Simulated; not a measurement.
Input and command of a calculation (plane waves; scalar-relativistic PAW potentials unless the input names others):

```yaml
crystal:
  lattice:
    - [3.7974837372, 0.0, 0.0]
    - [0.0, 5.137772115, 0.0]
    - [0.0, 0.0, 4.4676279261]
  atoms:
    - { symbol: Al, position: [0.0, 0.0, 0.0] }
    - { symbol: Ga, position: [0.5, 0.5, 0.0] }
    - { symbol: Ga, position: [0.5, 0.0, 0.5] }
    - { symbol: Ga, position: [0.0, 0.5, 0.5] }
    - { symbol: "N", position: [0.755030922, 0.755030922, 0.244969078] }
    - { symbol: "N", position: [0.755030922, 0.244969078, 0.755030922] }
    - { symbol: "N", position: [0.244969078, 0.755030922, 0.755030922] }
    - { symbol: "N", position: [0.244969078, 0.244969078, 0.244969078] }
basis:
  ecutwfc: 420
kpoints:
  mp_grid: { grid: [6, 6, 6] }
hamiltonian:
  xc: pbesol
scf:
  occupations: { method: gaussian, width: 0.05 }
  max_iter: 50
output:
  forces: true
  eigenvalues: true
  stress: true
ENCUT: 0.3
```

```bash
dft run input.yaml --threads 2 --pin off --max-ram 5120MiB --backend cpu --events-out ev --progress --plain --runs-dir out
```

Question: What will the program do with this input?

Answer: The program refuses it, because of a keyword of another program (ENCUT: not typed → 0.3). Without that key it is accepted.

Abridged log:
```
Error: YAML parse error: error: line 28 column 1: unknown field `ENCUT`, expected one of crystal, accuracy, basis, kpoints, hamiltonian, magnetization, projection, total_charge, correlation, batch, efield, external_charges, scf, relax, neb, saddle, md, ramp, phonons, dielectric, real_time, elastic, magnetic_configurations, gw, evaluate, workflow, output, checkpoint, execution
  --> <input>:28:1
   |
26 |   eigenvalues: true
27 |   stress: true
28 | ENCUT: 0.3
   | ^ unknown field `ENCUT`, expected one of crystal, accuracy, basis, kpoints, hamiltonian, magnetization, projection, total_charge, correlation, batch, efield, external_charges, scf, relax, neb, saddle, md, ramp, phonons, dielectric, real_time, elastic, magnetic_configurations, gw, evaluate, workflow, output, checkpoint, execution
```